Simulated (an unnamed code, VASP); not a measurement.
**LuH2: VASP beside the unnamed code**

Contents of INCAR:

```
ALGO = Normal
EDIFF = 1E-6
EDIFFG = -0.01
ENCUT = 600
GGA = PE
IBRION = 2
ISIF = 3
ISMEAR = -1
LASPH = T
LCHARG = F
LREAL = F
LWAVE = F
NELM = 60
NSW = 100
PREC = Accurate
SIGMA = 0.1
```

File KPOINTS:

```
k-points
0
Gamma
  12 12 12
```

POSCAR

```
LuH2
1.0
    0.0000000000      2.4921880000      2.4921880000
    2.4921880000      0.0000000000      2.4921880000
    2.4921880000      2.4921880000      0.0000000000
Lu H
1 2
Direct
    0.0000000000      0.0000000000      0.0000000000
    0.2500000000      0.2500000000      0.2500000000
    0.7500000000      0.7500000000      0.7500000000
```

Input for the unnamed code:

```yaml
crystal:
  lattice:
    - [0.0, 2.492188, 2.492188]
    - [2.492188, 0.0, 2.492188]
    - [2.492188, 2.492188, 0.0]
  atoms:
    - { symbol: Lu, position: [0.0, 0.0, 0.0] }
    - { symbol: H, position: [0.25, 0.25, 0.25] }
    - { symbol: H, position: [0.75, 0.75, 0.75] }
  symmetry: { tolerance: 0.0003 }
kpoints:
  mp_grid: { grid: [12, 12, 12], shift: [0, 0, 0] }
magnetization:
  spin_polarized: false
scf:
  occupations: { method: fermi_dirac }
  lower_state_search: "off"
hamiltonian:
  pseudopotentials: { kind: paw }
  xc: pbe
basis:
  ecutwfc: 420
  fft_grid_basis: typed
relax:
  max_steps: 80
  cell: { p_target: 0.0 }
output:
  forces: true
  stress: true
  eigenvalues: true
  bader: true
  populations: true
  elf: true
  write_potential: true
  volumetric_format: npy
  dos:
    e_range: [-12, 8]
    de: 0.05
    projected: { site_lists: { H: [H], Lu: [Lu] } }
  write_density: true
checkpoint:
  read: saved_state
```

Alike in both runs: task relaxation of cell and atoms; functional PBE; k mesh 12 × 12 × 12; no spin polarisation.

|  | VASP | unnamed code |
| --- | --- | --- |
| version | VASP 6.6.1 | unnamed code |
| potentials or method | VASP PAW PBE potentials, release 64 (Lu, H) | PAW plane waves |
| plane-wave cutoff (eV) | 600 | 420 |
| occupations | fermi-dirac, width 0.1 eV | fermi-dirac |
| valence electrons in the cell | 27 | 27 |

The unnamed code gave:

- relaxed volume (Å³/atom): 10.54
- relaxed cell length with the largest relative difference (Å): 3.550
- energy change over the relaxation (meV/atom): -1

Q: What did VASP give for the same quantities?

A: Relaxed volume (Å³/atom): 10.60; relaxed cell length with the largest relative difference (Å): 3.556; energy change over the relaxation (meV/atom): -2.

Spin-orbit coupling is left out, which matters for the levels of Lu. PBE usually gives volumes a little too large and moduli too small. Zero-point motion and thermal expansion aren't in these numbers.
